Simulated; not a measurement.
**BePd: what relativity and spin–orbit coupling change**

```
Be Pd
1.0
     2.81300    0.00000    0.00000
     0.00000    2.81300    0.00000
     0.00000    0.00000    2.81300
Be Pd
1 1
Direct
  0.00000 0.00000 0.00000
  0.50000 0.50000 0.50000
```

Atoms are numbered in the order listed.

The conventional cell has a = 2.813 Å, b = 2.813 Å, c = 2.813 Å, α = 90.00°, β = 90.00°, γ = 90.00°. Be (atom 1) has 8 Pd at 2.44 Å as nearest neighbours. Pd (atom 2) is surrounded by 8 Be at 2.44 Å.

The cell is COD entry 9008808, as deposited and not checked against the literature; nothing was relaxed.

Spin polarisation is left out, and whether a magnetic state lies lower isn't shown here.

One fixed cell is solved with PBE by frozen-core PAW under different relativistic treatments. Pressure is positive in compression.

Numerical set-up: a Γ-centred 12×12×12 k mesh, Fermi–Dirac smearing of 0.08 eV, cutoff 420 eV, no spin polarisation.

```json
{"setting": "scalar-relativistic", "P (GPa)": "?", "lowest level at Γ above −25 eV, from the valence-band top or, without a gap, the Fermi level (eV)": "-9.67"}
{"setting": "with spin–orbit coupling", "P (GPa)": "?", "lowest level at Γ above −25 eV, from the valence-band top or, without a gap, the Fermi level (eV)": "-9.68"}
```

Question: Give the missing entry: row "with spin–orbit coupling", column "P (GPa)".

Answer: 3.10.

Question: Fill in "P (GPa)" for the row "scalar-relativistic".

Answer: 3.16.

Time and hardware: of two timed runs behind this (inputs of 2 atoms), the shorter took 14 s of wall time and the longer 15 s, on one thread of Arm Neoverse V1 (where recorded). Launch command: `dft run input.yaml --threads 1 --pin off --max-ram 2048MiB --backend cpu --events-out ev --progress --plain --runs-dir out`. Some hosts were shared with other jobs. The program was a development build.
